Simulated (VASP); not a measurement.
Set up this calculation in VASP 6.6.1, as the native input.

- Task: atomic charges
- Functional: PBE
- Dispersion: D3(BJ)
- Potentials or basis: VASP PAW PBE potentials, release 64 (Ta_pv, C)
- Cutoff: 520 eV
- k mesh: 7 × 7 × 7
- Occupations: fermi-dirac, width 0.1 eV
- Spin: spin-orbit coupling, no magnetisation
- Hubbard terms: Ta d U = 6.2 eV, J = 0.5 eV
- LDAUTYPE: 2
- Hund's J: 0.5
- Monkhorst-Pack mesh: yes
- Further INCAR settings: ALGO = Fast; EDIFF = 1e-06

The structure of TaC lies in POSCAR:

```
TaC
3.1438
    0.000000000000      0.707106050003      0.707106050003
    0.707106050003      0.000000000000      0.707106050003
    0.707106050003      0.707106050003      0.000000000000
Ta C
1 1
Direct
    0.0000000000      0.0000000000      0.0000000000
    0.5000000000      0.5000000000      0.5000000000
```

The input as run:

INCAR

```
SYSTEM = TaC
ALGO     = Fast           ! electronic algorithm
EDIFF    = 1E-6           ! SCF threshold, eV
ENCUT    = 520            ! plane-wave cutoff, eV
GGA      = PE             ! functional
GGA_COMPAT= .FALSE.      
ISIF     = 2              ! what is computed and relaxed
ISMEAR   = -1             ! smearing method
IVDW     = 12             ! dispersion correction
LASPH    = .TRUE.         ! aspherical terms in the spheres
LCHARG   = .FALSE.        ! write CHGCAR
LDAU     = .TRUE.         ! DFT+U
LDAUJ    = 0.5 0        
LDAUL    = 2 -1           ! shell
LDAUPRINT= 1            
LDAUTYPE = 2            
LDAUU    = 6.2 0          ! U, eV
LMAXMIX  = 4              ! l up to which the mixer works
LORBIT   = 11             ! projections on sites
LREAL    = .FALSE.        ! projectors in reciprocal space
LSORBIT  = .TRUE.         ! spin-orbit coupling
LWAVE    = .FALSE.        ! write WAVECAR
MAGMOM   = 0 0 0 0 0 0    ! initial moments
NELM     = 100            ! most SCF steps
PREC     = Accurate       ! precision mode
SIGMA    = 0.1            ! smearing width, eV
```

KPOINTS

```
k-points
0
Monkhorst
  7 7 7
  0 0 0
```

Potentials or basis: VASP PAW PBE potentials, release 64 (Ta_pv, C).

Command:

```console
$ cat potpaw_PBE.64/Ta_pv/POTCAR potpaw_PBE.64/C/POTCAR > POTCAR
$ mpirun -np 1 vasp_ncl > vasp.out
```

Results of the run:

```
Pressure                                              : 18.2 GPa
Valence electrons inside the program's atomic spheres : Ta 8.81; C 2.50
Dispersion energy per atom                            : -0.463 eV
```

Caveat: the U is typed as a test and isn't derived for this compound.

Wall time 14 s on 1 thread of Intel(R) Xeon(R) 6975P-C (Granite Rapids), with other jobs on the host, peak memory 0.21 GiB.
